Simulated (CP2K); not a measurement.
## HgSe in CP2K: convergence with eps default

The system is HgSe.

```
CELL_PARAMETERS angstrom
4.10774 0.00000 0.00000
2.05387 3.55741 0.00000
2.05387 1.18580 3.35396
ATOMIC_POSITIONS crystal
Hg 0.99850 0.00080 0.00004
Se 0.49900 0.49955 0.49849
```

The cell comes from a database or a generator and needn't be the stable form of this composition.

The cell isn't the ideal one: atoms moved at random, drawn with an rms of 0.02 Å.

- Program: CP2K 2026.2
- Task: single point
- Functional: PBE
- Potentials or basis: GTH_POTENTIALS Hg GTH-PBE-q12, Se GTH-PBE-q6; DZVP-MOLOPT-SR-GTH basis
- Density cutoff: 6123 eV
- k mesh: 6 × 6 × 6
- Occupations: fermi-dirac, width 0.05 eV
- Spin: no spin polarisation

These are the settings of the first run; the series varies eps default, with any setting tied to it.

Hardware: 1 thread of Arm Neoverse V2, with other jobs on the host.

```tsv
eps default	energy less the tightest run, at zero smearing (meV/atom)	SCF cycles	CPU time (s)	peak memory (GiB)
1.0E-6	0.45	13	11	0.26
1.0E-7	-0.02	13	14	0.26
1.0E-8	-0.02	13	16	0.26
1.0E-9	0.00	13	18	0.27
1.0E-10	0.00	13	21	0.28
1.0E-11	0.00	13	26	0.28
1.0E-12	0.00	13	28	0.29
```

Against the tightest run, the energy stays within 1 meV/atom from 1.0E-6 on. The tightest run that finished is the yardstick and may itself not be fully converged.

Caveat, for the tightest run too: the basis of atomic orbitals isn't converged, which shifts pressures, moduli and gaps. Spin-orbit coupling is left out, which matters for the levels of Hg.
